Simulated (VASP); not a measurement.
**GeS2: single point with PBE**

GeS2:

```
CELL_PARAMETERS angstrom
3.48735 0.00000 0.00000
0.00000 3.48735 0.00000
0.00000 0.00000 11.38043
ATOMIC_POSITIONS crystal
Ge 0.50000 0.50000 0.00000
Ge 0.00000 0.00000 0.50000
S 0.50000 0.00000 0.12346
S 0.50000 0.00000 0.62346
S 0.00000 0.50000 0.37654
S 0.00000 0.50000 0.87654
```

Measurements of this composition are mostly on another form, of space group No. 14.

```yaml
Program: VASP 6.6.1
Task: single point
Functional: PBE
Potentials_or_basis: VASP PAW PBE potentials, release 64 (Ge_d, S)
Cutoff: 520 eV
k_mesh: 8 × 8 × 3
Occupations: gaussian, width 0.05 eV
Spin: no spin polarisation
```

```
Pressure               : 2.2 GPa
Largest force          : 0.271 eV/Å
Band gap on the k mesh : 1.17 eV, indirect (least direct gap 1.41 eV)
```

Forces on the atoms (eV/Å):
```
Ge   0.000  0.000  0.000
Ge   0.000  0.000  0.000
S    0.000  0.000  0.271
S    0.000  0.000  0.271
S    0.000  0.000 -0.271
S    0.000  0.000 -0.271
```

Stress tensor (GPa, compression positive):
```
1.99 0.00 0.00
0.00 1.99 0.00
0.00 0.00 2.76
```

Levels at points of the mesh, in eV from the valence-band top:
```tsv
k point	band 24	band 25	band 26	band 27	band 28	band 29
(0.00, 0.00, 0.00)	-0.55	-0.24	-0.24	1.17	1.92	2.10
(0.50, 0.00, 0.00)	-1.73	0.00	0.00	1.71	1.71	4.47
(0.50, 0.50, 0.00)	-2.93	-1.76	-1.76	2.04	2.04	2.80
```

It took 4.2 min on 1 thread of Intel(R) Xeon(R) Platinum 8375C CPU @ 2.90GHz (Ice Lake), with other jobs on the host, peak memory 0.3 GiB.

Caveat: an odd mesh through Γ misses points on the zone boundary, where band edges often lie; this functional lacks dispersion, which binds the layers, so the pressure and a relaxed spacing across them are unreliable.
